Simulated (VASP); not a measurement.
Set up this calculation in VASP 6.6.1, as the native input.

```yaml
Task: band structure
Functional: PBE
Potentials_or_basis: VASP PAW PBE potentials, release 64 (La, As, Ni)
Cutoff: 600 eV
k_mesh: 7 × 7 × 7
Occupations: fermi-dirac, width 0.05 eV
Spin: collinear spin, ferromagnetic start
Starting_moments: "[0.0, 0.0, 0.0, 1.0, 1.0] μB"
Further_INCAR_settings: ALGO = Fast; EDIFF = 1e-06; NBANDS = 32
```

The structure of LaNi2As2 lies in POSCAR:

```
LaNi2As2
1.0
   -2.0553376152      2.0553376152      5.0182108307
    2.0553376152     -2.0553376152      5.0182108307
    2.0553376152      2.0553376152     -5.0182108307
La As Ni
1 2 2
Direct
    0.0000000000      0.0000000000      0.0000000000
    0.3618391400      0.3618391400      0.0000000000
    0.6381608600      0.6381608600      0.0000000000
    0.7500000000      0.2500000000      0.5000000000
    0.2500000000      0.7500000000      0.5000000000
```

The cell is a database's computed one.

These files were run (other wordings do the same):

INCAR

```
PREC     = Accurate       # precision mode
ENCUT    = 600            # plane-wave cutoff, eV
EDIFF    = 1E-6           # SCF threshold, eV
ISMEAR   = -1             # smearing method
SIGMA    = 0.05           # smearing width, eV
LREAL    = F              # projectors in reciprocal space
LASPH    = T              # aspherical terms in the spheres
NELM     = 120            # most SCF steps
ALGO     = Fast           # electronic algorithm
ISIF     = 2              # what is computed and relaxed
LWAVE    = F              # write WAVECAR
LCHARG   = F              # write CHGCAR
ISPIN    = 2              # spin polarisation
MAGMOM   = 0 0 0 1 1      # initial moments
LORBIT   = 11             # projections on sites
LMAXMIX  = 6              # l up to which the mixer works
GGA      = PE             # functional
NBANDS   = 32             # bands
```

KPOINTS

```
regular mesh
0
Gamma
  7 7 7
```

KPOINTS_OPT

```
path GXYSGZS1NPY1Z,XP
10
line-mode
reciprocal
 0.0000000000  0.0000000000  0.0000000000  G
 0.5000000000 -0.5000000000  0.0000000000  X

 0.5000000000 -0.5000000000  0.0000000000  X
 0.5000000000 -0.5000000000  0.0838761598  Y

 0.5000000000 -0.5000000000  0.0838761598  Y
 0.2919380799 -0.2919380799  0.2919380799  S

 0.2919380799 -0.2919380799  0.2919380799  S
 0.0000000000  0.0000000000  0.0000000000  G

 0.0000000000  0.0000000000  0.0000000000  G
 0.5000000000  0.5000000000 -0.5000000000  Z

 0.5000000000  0.5000000000 -0.5000000000  Z
 0.7080619201  0.2919380799 -0.2919380799  S1

 0.7080619201  0.2919380799 -0.2919380799  S1
 0.5000000000  0.0000000000  0.0000000000  N

 0.5000000000  0.0000000000  0.0000000000  N
 0.7500000000 -0.2500000000 -0.2500000000  P

 0.7500000000 -0.2500000000 -0.2500000000  P
 0.9161238402  0.0838761598 -0.5000000000  Y1

 0.9161238402  0.0838761598 -0.5000000000  Y1
 0.5000000000  0.5000000000 -0.5000000000  Z

 0.5000000000 -0.5000000000  0.0000000000  X
 0.7500000000 -0.2500000000 -0.2500000000  P
```

Potentials or basis: VASP PAW PBE potentials, release 64 (La, As, Ni).

The run is started by

```bash
$ cat potpaw_PBE.64/La/POTCAR potpaw_PBE.64/As/POTCAR potpaw_PBE.64/Ni/POTCAR > POTCAR
$ mpirun -np 1 vasp_std > vasp.out
```

It gave:

| Item | Value |
| --- | --- |
| Pressure | 4.7 GPa |
| Largest force | 0.531 eV/Å |
| Band gap along the path | none (metal or under the smearing width) |
| Net moment | 0.00 μB per cell |
| Valence electrons inside the program's atomic spheres | La 8.57; As 2.83; Ni 9.44 |

Caveat: spin-orbit coupling is left out, which moves the levels of the heavy elements.

Run time: 16 min on 1 thread of Intel(R) Xeon(R) 6975P-C (Granite Rapids), with other jobs on the host, peak memory 0.59 GiB.
